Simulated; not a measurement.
# CsPbCl₃ (Pm-3m)

All numbers below come from DFT PBEsol, scalar-relativistic, plane waves, PAW.

Cutoff 420 eV; k points 6×6×6 on the computed 5-atom cell (Γ-centred); Gaussian smearing, width 0.02 eV; no spin polarisation.

The structure is relaxed at this level of theory with its symmetry kept. Whether it is the stable form of this composition wasn't checked.

```
Cs Pb Cl
1.0
     5.61865    0.00000    0.00000
     0.00000    5.61865    0.00000
     0.00000    0.00000    5.61865
Cs Pb Cl
1 1 3
Direct
  0.00000 0.00000 0.00000
  0.50000 0.50000 0.50000
  0.50000 0.50000 0.00000
  0.00000 0.50000 0.50000
  0.50000 0.00000 0.50000
```

| Quantity | Value |
| --- | --- |
| Space group | Pm-3m (No. 221) |
| Volume per atom | 35.48 Å³ |
| Formation energy from the elements' standard states (uncorrected) | -1.550 eV/atom |
| Kohn–Sham band gap | 1.83 eV, direct at R |
| Löwdin character of the top 1 eV of the valence band | Cl 3p 63 %, Pb 6s 27 %, Pb 6p 7 % |
| Löwdin character of the lowest 1 eV of the conduction band | Pb 6p 78 %, Cl 3p 8 %, Cl 3s 8 %, unprojected 5 % |
| Electron masses at the edge by Cartesian direction of the standard setting (m_e; degenerate bands sorted by energy; no spin-orbit coupling) | x: 0.83, 0.83, 0.10; y: 0.83, 0.83, 0.10; z: 0.83, 0.83, 0.10 |
| Hole masses at the edge by Cartesian direction of the standard setting (m_e; degenerate bands sorted by energy; no spin-orbit coupling) | x: 0.18; y: 0.18; z: 0.18 |
| Bulk modulus | 25.0 GPa |
| Its pressure derivative | 4.7 |
| Electronic dielectric constant xx, yy, zz of the standard setting (independent particles) | 4.4, 4.4, 4.4 |
| Bader charges (e) | Cs (1 in the cell) 0.89, Pb (1 in the cell) 1.23, Cl (3 in the cell) -0.71 |

Spin-orbit coupling is left out, which matters for the bands of heavy elements.

Symmetry holds off the tilts and polar distortions that many cubic perovskites undergo.

Run times: 15 of the runs behind this took 0.98 to 54 s of wall time each (median 4.4 s), on 2 to 4 threads of various Arm Neoverse and Intel Xeon processors (where recorded). Among them: PBEsol single point (8 runs), 3 to 54 s each on 2 threads; PBEsol cell relaxation, 11 s on 2 threads. Launch command of the longest: `dft run input.yaml --threads 2 --pin off --max-ram 5120MiB --backend cpu --events-out ev --progress --plain --runs-dir out`. Each time covers all that its run computed. Some hosts were shared, so the times are rough. The program was a development build.
